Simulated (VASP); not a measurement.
# Cu2O (Cuprite) (Pn-3m) in VASP: a series of runs

Aim: see how the results for Cu2O (Cuprite) move with the level of theory and the settings. Levels: LDA, PBEsol. Tasks: relaxation of cell and atoms.

Everything below comes from runs of VASP 6.6.1. Logs are shortened: lines on timing, memory, paths and dates and some standing lists are left out, and cuts for length are marked.

## Step 1: Starting point

Symmetry: Pn-3m, No. 224, cubic system. Conventional cell: a = 4.260 Å, b = 4.260 Å, c = 4.260 Å, α = 90.00°, β = 90.00°, γ = 90.00°. Around Cu (site symmetry -3m) lie 2 O at 1.84 Å. Around O (site symmetry -43m) lie 4 Cu at 1.84 Å.

## Step 2: Relaxation of cell and atoms, LDA

The input, INCAR:

```
SYSTEM = Cu2O
PREC = Accurate
ENCUT = 600
EDIFF = 1E-6
ISMEAR = -1
SIGMA = 0.05
LREAL = .False.
LASPH = .True.
NELM = 100
ALGO = Normal
ISIF = 3
LWAVE = .False.
LCHARG = .False.
IBRION = 2
NSW = 40
EDIFFG = -0.01
```

The input, KPOINTS:

```
Automatic mesh
0
Gamma
  6 6 6
  0 0 0
```

The input, POSCAR:

```
Cu2O
1.0
    4.2600000000      0.0000000000      0.0000000000
    0.0000000000      4.2600000000      0.0000000000
    0.0000000000      0.0000000000      4.2600000000
Cu O
4 2
Direct
    0.7500000000      0.2500000000      0.7500000000
    0.7500000000      0.7500000000      0.2500000000
    0.2500000000      0.7500000000      0.7500000000
    0.2500000000      0.2500000000      0.2500000000
    0.5000000000      0.5000000000      0.5000000000
    0.0000000000      0.0000000000      0.0000000000
```

Potentials or basis: VASP PAW LDA potentials, release 64 (Cu, O).

Command:

```
> cat potpaw_LDA.64/Cu/POTCAR potpaw_LDA.64/O/POTCAR > POTCAR
> mpirun -np 1 vasp_std > vasp.out
```

OUTCAR:

```text
SYSTEM = Cu2O
   PREC = Accurate
   ENCUT = 600
   EDIFF = 1E-6
   ISMEAR = -1
   LREAL = .False.
   LASPH = .True.
   NELM = 100
   ISIF = 3
   IBRION = 2
   NSW = 40
   EDIFFG = -0.01

 ion  position               nearest neighbor table
   1  0.750  0.250  0.750-   5 1.84   6 1.84
   2  0.750  0.750  0.250-   5 1.84   6 1.84
   3  0.250  0.750  0.750-   5 1.84   6 1.84
   4  0.250  0.250  0.250-   5 1.84   6 1.84
   5  0.500  0.500  0.500-   1 1.84   2 1.84   3 1.84   4 1.84
   6  0.000  0.000  0.000-   1 1.84   2 1.84   3 1.84   4 1.84

  LATTYP: Found a simple cubic cell.
 ALAT       =     4.2600000000

  Lattice vectors:

 A1 = (   4.2600000000,   0.0000000000,   0.0000000000)
 A2 = (   0.0000000000,   4.2600000000,   0.0000000000)
 A3 = (   0.0000000000,   0.0000000000,   4.2600000000)

Analysis of symmetry for initial positions (statically):
=====================================================================
 Subroutine PRICEL returns:
 Original cell was already a primitive cell.

 Routine SETGRP: Setting up the symmetry group for a
 simple cubic supercell.

 Subroutine GETGRP returns: Found 48 space group operations
 (whereof 24 operations were pure point group operations)
 out of a pool of 48 trial point group operations.

The static configuration has the point symmetry T_d .
 The point group associated with its full space group is O_h .

Analysis of symmetry for dynamics (positions and initial velocities):
=====================================================================
 Subroutine PRICEL returns:
 Original cell was already a primitive cell.

 Routine SETGRP: Setting up the symmetry group for a
 simple cubic supercell.

 Subroutine GETGRP returns: Found 48 space group operations
 (whereof 24 operations were pure point group operations)
 out of a pool of 48 trial point group operations.

The dynamic configuration has the point symmetry T_d .
 The point group associated with its full space group is O_h .

 Subroutine INISYM returns: Found 48 space group operations
 (whereof 24 operations are pure point group operations),
 and found     1 'primitive' translations

----------------------------------------------------------------------------------------

                                     Primitive cell

  volume of cell :      77.3088

  direct lattice vectors                    reciprocal lattice vectors
     4.260000000  0.000000000  0.000000000     0.234741784  0.000000000  0.000000000
     0.000000000  4.260000000  0.000000000     0.000000000  0.234741784  0.000000000
     0.000000000  0.000000000  4.260000000     0.000000000  0.000000000  0.234741784

  length of vectors
     4.260000000  4.260000000  4.260000000     0.234741784  0.234741784  0.234741784

  position of ions in fractional coordinates (direct lattice)
     0.750000000  0.250000000  0.750000000
     0.750000000  0.750000000  0.250000000
     0.250000000  0.750000000  0.750000000
     0.250000000  0.250000000  0.250000000
     0.500000000  0.500000000  0.500000000
     0.000000000  0.000000000  0.000000000

  ion indices of the primitive-cell ions
   primitive index   ion index
                 1           1
                 2           2
                 3           3
                 4           4
                 5           5
                 6           6

----------------------------------------------------------------------------------------

 KPOINTS: Automatic mesh

Automatic generation of k-mesh.
 Grid dimensions read from file:
 generate k-points for:    6    6    6

 Generating k-lattice:

  Cartesian coordinates                     Fractional coordinates (reciprocal lattice)
     0.039123631  0.000000000  0.000000000     0.166666667  0.000000000  0.000000000
     0.000000000  0.039123631  0.000000000     0.000000000  0.166666667  0.000000000
     0.000000000  0.000000000  0.039123631     0.000000000  0.000000000  0.166666667

  Length of vectors
     0.039123631  0.039123631  0.039123631

  Shift w.r.t. Gamma in fractional coordinates (k-lattice)
     0.000000000  0.000000000  0.000000000

 Subroutine IBZKPT returns following result:
 ===========================================

 Found     20 irreducible k-points:

 Following reciprocal coordinates:
            Coordinates               Weight
  0.000000  0.000000  0.000000      1.000000
  0.166667  0.000000  0.000000      6.000000
  0.333333  0.000000  0.000000      6.000000
  0.500000  0.000000  0.000000      3.000000
  0.166667  0.166667  0.000000     12.000000
  0.333333  0.166667  0.000000     24.000000
[... 12 lines left out ...]
  0.500000  0.500000  0.333333      6.000000
  0.500000  0.500000  0.500000      1.000000
   k-points           NKPTS =     20   k-points in BZ     NKDIM =     20   number of bands    NBANDS=     33
   number of dos      NEDOS =    301   number of ions     NIONS =      6
   total plane-waves  NPLWV =  46656
   dimension x,y,z NGX =    36 NGY =   36 NGZ =   36
   dimension x,y,z NGXF=    72 NGYF=   72 NGZF=   72
   ions per type =               4   2
   NGX,Y,Z   is equivalent  to a cutoff of  14.05, 14.05, 14.05 a.u.
   NGXF,Y,Z  is equivalent  to a cutoff of  28.10, 28.10, 28.10 a.u.
 SYSTEM =  Cu2O
   PREC   = accura    normal or accurate (medium, high low for compatibility)
   ISTART =      0    job   : 0-new  1-cont  2-samecut
   ICHARG =      2    charge: 1-file 2-atom 10-const
   ISPIN  =      1    spin polarized calculation?
   LNONCOLLINEAR =      F non collinear calculations
   LSORBIT =      F    spin-orbit coupling
   LASPH  =      T    aspherical Exc in radial PAW
   ENCUT  =  600.0 eV  44.10 Ry    6.64 a.u.   8.51  8.51  8.51*2*pi/ulx,y,z
   NELM   =    100;   NELMIN=  2; NELMDL= -5     # of ELM steps
   EDIFF  = 0.1E-05   stopping-criterion for ELM
   LREAL  =      F    real-space projection
   EDIFFG = -.1E-01   stopping-criterion for IOM
   NSW    =     40    number of steps for IOM
   IBRION =      2    ionic relax: 0-MD 1-quasi-New 2-CG
   NFREE  =      1    steps in history (QN), initial steepest desc. (CG)
   ISIF   =      3    stress and relaxation
   ISYM   =      2    0-nonsym 1-usesym 2-fastsym
   POTIM  = 0.5000    time-step for ionic-motion
   TEBEG  =    0.0;   TEEND  =   0.0 temperature during run
   PSTRESS=    0.0 pullay stress
   NELECT =      56.0000    total number of electrons
   NUPDOWN=      -1.0000    fix difference up-down
   EMIN   =  10.00;   EMAX   =-10.00  energy-range for DOS
   EFERMI =   0.00;   METHOD = LEGACY
   ISMEAR =    -1;   SIGMA  =   0.05  broadening in eV -4-tet -1-fermi 0-gaus
   EFERMI_NEDOS =   21; number of points for ismear=-14 and -15
   IALGO  =     38    algorithm
   IMIX   =      4    mixing-type and parameters
     AMIX     =   0.40;   BMIX     =  1.00
     AMIX_MAG =   1.60;   BMIX_MAG =  1.00
  volume/ion in A,a.u.               =      12.88        86.95
  Fermi-wavevector in a.u.,A,eV,Ry     =   1.470261  2.778391 29.411289  2.161669
  Thomas-Fermi vector in A             =   2.585540
   LORBIT       =      0    0 simple, 1 ext, 2 COOP (PROOUT), +10 PAW based schemes
   GGA     = CA    functional components
   LHFCALC =     F    Hartree Fock is set to
   AEXX    =    0.0000 exact exchange contribution
   IVDW    =     0    specifies the selected vdW correction
   LEPSILON=     F    determine dielectric tensor
   LRPA    =     F    only Hartree local field effects (RPA)
 conjugate gradient relaxation of ions
 non-spin polarized calculation
  energy-cutoff  :      600.00
  volume of cell :       77.31
 maximum number of plane-waves:      2601
 NGX is ok and might be reduce to    36
   NGX = 17   NGY = 17   NGZ = 17

--------------------------------------- Ionic step        1  -------------------------------------------

 number of electron      55.9999977 magnetization

 Free energy of the ion-electron system (eV)
  ---------------------------------------------------
  ext. energy  EPLUGINS =         0.00000000
  ---------------------------------------------------
  free energy    TOTEN  =       -32.49887599 eV

  energy without entropy =      -32.49880021  energy(sigma->0) =      -32.49883810

------------------------ aborting loop because EDIFF is reached ----------------------------------------

  FORCE on cell =-STRESS in cart. coord.  units (eV):
  Direction    XX          YY          ZZ          XY          YZ          ZX
  --------------------------------------------------------------------------------------
  -------------------------------------------------------------------------------------
  Total       -3.6166655     -3.6166655     -3.6166655     -0.0000000      0.0000000      0.0000000
  in kB      -74.9531913    -74.9531913    -74.9531913     -0.0000000      0.0000000      0.0000000
  external PRESSURE =     -74.9531913 kB  Pullay stress =       0.0000000 kB
[... 65 lines left out ...]
  energy  without entropy=      -32.5774836651  energy(sigma->0) =      -32.57748862

--------------------------------------- Ionic step        3  -------------------------------------------

 number of electron      56.0000068 magnetization

 Free energy of the ion-electron system (eV)
  ---------------------------------------------------
  ext. energy  EPLUGINS =         0.00000000
  ---------------------------------------------------
  free energy    TOTEN  =       -32.60780087 eV

  energy without entropy =      -32.60778103  energy(sigma->0) =      -32.60779095

 E-fermi :   5.5230     XC(G=0): -11.8165

 val. band max:        5.1308279004   @ k =   0.0000   0.0000   0.0000
 cond. band min:       5.8248232682   @ k =   0.0000   0.0000   0.0000
 fundamental gap:      0.6939953678
 Fermi energy:         5.5230260979

 k-point     1 :       0.0000    0.0000    0.0000
  band No.  band energies     occupation
      1     -15.2094      2.00000
      2     -14.2999      2.00000
      3      -2.6759      2.00000
      4      -2.6759      2.00000
      5      -2.6759      2.00000
      6      -0.1201      2.00000
[... 742 lines left out ...]
  FREE ENERGIE OF THE ION-ELECTRON SYSTEM (eV)
  ---------------------------------------------------
  free  energy   TOTEN  =       -32.6078008674 eV

  energy  without entropy=      -32.6077810291  energy(sigma->0) =      -32.60779095

 reached required accuracy - stopping structural energy minimisation
```

It took 2.5 min on 1 thread of Intel Xeon Platinum 8559C (Emerald Rapids), shared host; peak memory 0.2 GiB.

What came out:

| Property | Result |
| --- | --- |
| Free energy | -32.6078 eV |
| Relaxed volume | 12.15 Å³/atom |
| Relaxed cell | a = 4.177 Å, b = 4.177 Å, c = 4.177 Å, α = 90.00°, β = 90.00°, γ = 90.00° |
| Space group after relaxing (to 0.05 Å) | Pn-3m (No. 224) |
| Energy gained by relaxing | 18.2 meV/atom |
| Ionic steps | 3 |
| Pressure after relaxing | 0.0 GPa |
| Band gap on the k mesh | 0.69 eV, direct |

The path:
```
step  energy change (eV)  largest force (eV/Å)  pressure (GPa)  volume (Å³)
   1              0.0000                0.0000           -7.50        77.31
   2             -0.0786                0.0000            4.65        70.76
   3             -0.1089                0.0000           -0.05        72.90
```

Final structure:
```
Cu O
1.0
     4.17750    0.00000    0.00000
     0.00000    4.17750    0.00000
     0.00000    0.00000    4.17750
Cu O
4 2
Direct
  0.75000 0.25000 0.75000
  0.75000 0.75000 0.25000
  0.25000 0.75000 0.75000
  0.25000 0.25000 0.25000
  0.50000 0.50000 0.50000
  0.00000 0.00000 0.00000
```

Levels at points of the mesh, in eV from the valence-band top:
```tsv
k point	band 24	band 25	band 26	band 27	band 28	band 29	band 30	band 31	band 32	band 33
(0.00, 0.00, 0.00)	-1.72	-1.72	0.00	0.00	0.00	0.69	1.03	1.03	8.26	8.26
(0.50, 0.00, 0.00)	-1.85	-1.29	-1.29	-0.45	-0.45	2.43	2.43	4.21	4.21	7.68
(0.50, 0.50, 0.00)	-1.62	-1.31	-1.31	-0.73	-0.73	1.95	1.95	3.98	3.98	6.93
(0.50, 0.50, 0.50)	-1.78	-1.08	-0.62	-0.62	-0.62	2.37	2.37	2.37	5.08	5.08
```

A k mesh can miss the band edges. Zero-point motion and thermal expansion aren't in these numbers.

## Step 3: Relaxation of cell and atoms, PBEsol

The input, INCAR:

```
ALGO = Fast
EDIFF = 1E-6
EDIFFG = -0.005
ENCUT = 600
GGA = PS
IBRION = 2
ISIF = 3
ISMEAR = -1
LASPH = True
LCHARG = False
LREAL = False
LWAVE = False
NELM = 100
NSW = 40
PREC = Accurate
SIGMA = 0.05
```

The input, KPOINTS:

```
k-points
0
Gamma
  6 6 6
```

POSCAR is that of step 2.

Potentials or basis: VASP PAW PBE potentials, release 64 (Cu, O).

Command:

```
> cat potpaw_PBE.64/Cu/POTCAR potpaw_PBE.64/O/POTCAR > POTCAR
> mpirun -np 1 vasp_std > vasp.out
```

Wall time 3.5 min (1 thread of Intel Xeon Platinum 8559C (Emerald Rapids), shared host); peak memory 0.22 GiB.

The run converged. Its results:

* Free energy: -29.9724 eV
* Relaxed volume: 12.63 Å³/atom
* Relaxed cell: a = 4.232 Å, b = 4.232 Å, c = 4.232 Å, α = 90.00°, β = 90.00°, γ = 90.00°
* Space group after relaxing (to 0.05 Å): Pn-3m (No. 224)
* Energy gained by relaxing: 2.1 meV/atom
* Ionic steps: 5
* Pressure after relaxing: 0.0 GPa
* Band gap on the k mesh: 0.55 eV, direct

The path:
```
step  energy change (eV)  largest force (eV/Å)  pressure (GPa)  volume (Å³)
   1              0.0000                0.0000           -2.50        77.31
   2             -0.0100                0.0000            1.14        75.08
   3             -0.0125                0.0000            0.07        75.75
   4             -0.0124                0.0000           -0.14        75.79
   5             -0.0124                0.0000            0.00        75.78
```

Final structure:
```yaml
crystal:
  lattice:
    - [4.23173, 0.00000, 0.00000]
    - [0.00000, 4.23173, 0.00000]
    - [0.00000, 0.00000, 4.23173]
  atoms:
    - { symbol: Cu, position: [0.75000, 0.25000, 0.75000] }
    - { symbol: Cu, position: [0.75000, 0.75000, 0.25000] }
    - { symbol: Cu, position: [0.25000, 0.75000, 0.75000] }
    - { symbol: Cu, position: [0.25000, 0.25000, 0.25000] }
    - { symbol: O, position: [0.50000, 0.50000, 0.50000] }
    - { symbol: O, position: [0.00000, 0.00000, 0.00000] }
```

Levels at points of the mesh, in eV from the valence-band top:
| k point | band 26 | band 27 | band 28 | band 29 | band 30 | band 31 |
| --- | --- | --- | --- | --- | --- | --- |
| (0.00, 0.00, 0.00) | 0.00 | 0.00 | 0.00 | 0.55 | 1.11 | 1.11 |
| (0.50, 0.00, 0.00) | -1.23 | -0.41 | -0.41 | 2.28 | 2.28 | 4.18 |
| (0.50, 0.50, 0.00) | -1.24 | -0.68 | -0.68 | 1.88 | 1.88 | 3.87 |
| (0.50, 0.50, 0.50) | -0.58 | -0.58 | -0.58 | 2.37 | 2.37 | 2.37 |

Caveat: the PAW data sets were made with another functional, which shifts forces and pressure a little.

## Step 4: The reference run

An earlier run on the cell as given: functional PBE; potentials or basis VASP PAW PBE potentials, release 64 (Cu, O); cutoff 520 eV; k mesh 6 × 6 × 6; occupations fermi-dirac, width 0.05 eV; no spin polarisation.

* Pressure: 4.0 GPa
* Band gap on the k mesh: 0.54 eV, direct

## Step 5: Overview

```tsv
task	level	potentials or basis	cell	cutoff (eV)	gap on the mesh (eV)	pressure (GPa)	relaxed volume (Å³/atom)
relaxation of cell and atoms	LDA	VASP PAW LDA potentials, release 64 (Cu, O)	relaxed	600	0.69	0.0	12.15
relaxation of cell and atoms	PBEsol	VASP PAW PBE potentials, release 64 (Cu, O)	relaxed	600	0.55	0.0	12.63
single point	PBE	VASP PAW PBE potentials, release 64 (Cu, O)	as given	520	0.54	4.0	-
```

Alike in all rows: no spin polarisation; k mesh 6 × 6 × 6; smearing fermi-dirac 0.05 eV.

Caveats: the PAW data sets were made with another functional, which shifts forces and pressure a little (some runs).

Absolute energies hang on the potentials; compare differences alone.
